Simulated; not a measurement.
This script for a projected density of states of TlSbS2, space group P4/mmm with the program, Python API holds a mistake.

`pdos_tlsbs2.py`
```python
import warnings

import dft
import numpy as np

XC = "pbesol"
K_SPACING = 0.4
OCCUPATIONS = "Fixed"
EXTRA_BANDS = 14

warnings.simplefilter("ignore", dft.DeckWarning)

tlsbs2 = (
    dft.Lattice.of((4.122701, 0.0, 0.0), (0.0, 4.122701, 0.0), (0.0, 0.0, 5.826779))
    .atom("Tl", (0.0, 0.0, 0.0))
    .atom("Sb", (0.5, 0.5, 0.5))
    .atom("S", (0.0, 0.0, 0.5))
    .atom("S", (0.5, 0.5, 0.0))
)

calc = (
    tlsbs2.calculation()
    .functional(XC)
    .kpoints(spacing=K_SPACING)
    .occupations(OCCUPATIONS)
    .scf(extra_bands=EXTRA_BANDS)
    .density_of_states(projected=True, energy_step=0.1)
)
def show(event):
    row = event["data"]
    if event["event"] == "scf_iter" and row.get("harris_foulkes_ev") is not None:
        print(f"  iteration {row['iter']:3d}  Harris-Foulkes {row['harris_foulkes_ev']:.5f} eV  residual {row['dr2_ev']:.2e}")


result = calc.session().plan().execute(on_event=show)
r = result.report

dos = result.density_of_states()
energy = np.asarray(dos.energies_ev) - dos.fermi_ev
curves = {}
for site in result.projected_density_of_states().sites:
    for shell in site.shells:
        weight = sum(np.sum(curve.g_bin_mean_per_ev, axis=0) for curve in shell.curves)
        name = f"{site.species} {shell.label}"
        curves[name] = curves.get(name, 0) + weight

step = energy[1] - energy[0]
windows = [(-8, -4), (-4, 0), (0, 6)]
print("states by shell in windows of E - E_F (eV):", windows)
for name, g in curves.items():
    print(f"{name:8s}", " ".join(f"{step * g[(energy >= a) & (energy < b)].sum():8.3f}" for a, b in windows))
filled = (energy < 0) & (energy > -8)
for name, g in curves.items():
    if g[filled].sum() * step > 0.5:
        print(f"centre of {name}: {np.average(energy[filled], weights=g[filled]):.2f} eV")
```

```console
$ python pdos_tlsbs2.py
  iteration   1  Harris-Foulkes -19474.24229 eV  residual 1.47e-01
RunWarning: iter 1: σ=0 fill of 20 bands saw a band overlap (occupied 8.2421 eV > unoccupied 8.2164 eV) — on an unconverged iterate often a transient of an unconverged empty band; one that stands at the close is told there (band_overlap_at_count); if the run fails to converge, the spectrum is likely genuinely metallic at σ=0 — use a smearing of finite width or the tetrahedron method (which not every kind of run takes: see the entry of scf.occupations.method in the input reference), with at [...]
  iteration   2  Harris-Foulkes -19474.21138 eV  residual 2.71e-02
  iteration   3  Harris-Foulkes -19474.20668 eV  residual 3.52e-03
  iteration   4  Harris-Foulkes -19474.20578 eV  residual 3.42e-04
  iteration   5  Harris-Foulkes -19474.20573 eV  residual 1.53e-05
  iteration   6  Harris-Foulkes -19474.20573 eV  residual 1.13e-06
  iteration   7  Harris-Foulkes -19474.20573 eV  residual 1.60e-07
  iteration   8  Harris-Foulkes -19474.20573 eV  residual 3.61e-09
RunWarning: the bands overlap at the fill by count (20 filled at each k-point of a channel): the highest filled level, 8.210120 eV at k-index 7, stands 0.0284 eV over the lowest empty one, 8.181707 eV at k-index 5, so that a fill of the lowest levels lies lower and no gap is reported. A metal, or a carrier in a host's bands, wants a smearing of finite width or the tetrahedron method (`scf.occupations.method`). A defect's level that its images broaden is meant whole, and this fill is then the right one; a shifted mesh or single k-points narrow the overlap
states by shell in windows of E - E_F (eV): [(-8, -4), (-4, 0), (0, 6)]
Tl 6S       1.023    0.609    0.243
Tl 6P       0.172    0.748    3.233
Tl 5D       0.035    0.076    0.011
Sb 5S       0.028    0.260    0.095
Sb 5P       0.769    1.403    3.413
Sb 4D       0.001    0.003    0.001
S 3S        0.143    0.177    0.339
S 3P        1.970    6.477    2.673
centre of Tl 6S: -4.04 eV
centre of Tl 6P: -2.80 eV
centre of Sb 5P: -3.15 eV
centre of S 3P: -2.99 eV
```
(Warnings from the package without file and line, shortened.)

The script ran to its end, but the result can't be trusted. Why?

The fault: fixed occupations, though the bands overlap at this level of theory. The change:

```diff
--- before
+++ after
@@ -7,3 +7,4 @@
 K_SPACING = 0.4
-OCCUPATIONS = "Fixed"
+OCCUPATIONS = "fermi_dirac"
+WIDTH_EV = 0.05
 EXTRA_BANDS = 14
@@ -24,3 +25,3 @@
     .kpoints(spacing=K_SPACING)
-    .occupations(OCCUPATIONS)
+    .occupations(OCCUPATIONS, width=WIDTH_EV)
     .scf(extra_bands=EXTRA_BANDS)
```

The mended script runs so:

```console
$ python pdos_tlsbs2.py
  iteration   1  Harris-Foulkes -19474.26548 eV  residual 1.92e-01
  iteration   2  Harris-Foulkes -19474.23547 eV  residual 5.41e-02
  iteration   3  Harris-Foulkes -19474.22465 eV  residual 4.59e-04
  iteration   4  Harris-Foulkes -19474.22468 eV  residual 5.35e-05
  iteration   5  Harris-Foulkes -19474.22466 eV  residual 3.88e-06
  iteration   6  Harris-Foulkes -19474.22466 eV  residual 8.20e-08
states by shell in windows of E - E_F (eV): [(-8, -4), (-4, 0), (0, 6)]
Tl 6S       1.043    0.597    0.236
Tl 6P       0.181    0.742    3.278
Tl 5D       0.035    0.075    0.011
Sb 5S       0.028    0.262    0.095
Sb 5P       0.792    1.351    3.443
Sb 4D       0.001    0.003    0.001
S 3S        0.146    0.172    0.341
S 3P        2.050    6.418    2.661
centre of Tl 6S: -4.12 eV
centre of Tl 6P: -2.86 eV
centre of Sb 5P: -3.20 eV
centre of S 3P: -3.05 eV
```

What to keep in mind:
- Absolute energies stand on the zero of these potentials, so only differences at equal settings mean something. A total without «per atom» is that of the cell as typed.
- Along an axis with an odd division the mesh misses the point at one half; a gap read on a finite mesh is an upper bound on this functional's gap.
- The gap on the mesh is very small: a semilocal functional closes or nearly closes the gap of many narrow semiconductors.
- Spin-orbit coupling, which matters for elements this heavy, is left out.
- This cell is a computed structure, which may not be the phase found in nature.
- Curves are summed over the cell's atoms. Only shells that the potentials hold have channels, so projections don't add up to the total, least of all where a shell is missing (p of most metals); heights and places of peaks move with the mesh.
- The density of states is complete only as far up as bands were computed.
- A band centre counts only the states inside the window taken.
- It ran for 2.8 s on 1 thread of Arm Neoverse V2, on a shared host, peak memory 0.41 GiB.

(Lines on the test bed's own set-up are left out of the output.)
